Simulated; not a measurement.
# How much do the gradients of H3OF depend on the method?

Cell: an entry of the Crystallography Open Database (COD), its atoms then relaxed with PBE in this cell.

```cif
data_H3OF
_symmetry_space_group_name_H-M 'Pnma'
_symmetry_Int_Tables_number 62
_cell_length_a 6.2100
_cell_length_b 4.1720
_cell_length_c 6.1950
_cell_angle_alpha 90.000
_cell_angle_beta 90.000
_cell_angle_gamma 90.000
loop_
_atom_site_label
_atom_site_type_symbol
_atom_site_symmetry_multiplicity
_atom_site_Wyckoff_symbol
_atom_site_fract_x
_atom_site_fract_y
_atom_site_fract_z
H1 H 8 d 0.3883 0.4540 0.2647
H9 H 4 c 0.3027 0.2500 0.0476
O O 4 c 0.4138 0.2500 0.1728
F F 4 c 0.3518 0.7500 0.3771
```

One atom of each set is listed.

First run. The numbers come from a DFT calculation (PBE, plane waves and PAW, scalar-relativistic, 420 eV cutoff, Γ-centred 4×5×4 k-points, Fermi–Dirac smearing 0.02 eV).

```
site  V_zz (10²¹ V/m²)     η
  H1              1.89  0.15
  H9              1.84  0.18
   O            -11.62  0.03
   F             -6.87  0.03
```

Second run. The same atoms and settings, except that the functional is r2SCAN and the cutoff is 500 eV.

Task: What does the second run give?

Result: 

```tsv
site	V_zz	η	change of V_zz
H1	1.77	0.16	-0.12
H9	1.72	0.20	-0.12
O	-11.78	0.03	-0.16
F	-6.68	0.03	+0.19
```

The largest change of V_zz is on F, from -6.87 to -6.68. In per cent, |V_zz| changes by -6 on H, +1 on O, -3 on F (all sites that start above 0.5).

For the second run: The largest force is 0.4 eV/Å, so the atoms aren't at the calculated equilibrium and relaxing them would move these values.

Timing: of two timed runs behind this (inputs of 20 atoms), the shorter needed 38 s of wall time and the longer 56 s, on one thread of Arm Neoverse V2. Launch command: `dft run input.yaml --threads 1 --pin off --max-ram 2560MiB --backend cpu --events-out ev --progress --plain --runs-dir out`. The hosts were shared, so the times are rough. The program was a development build.
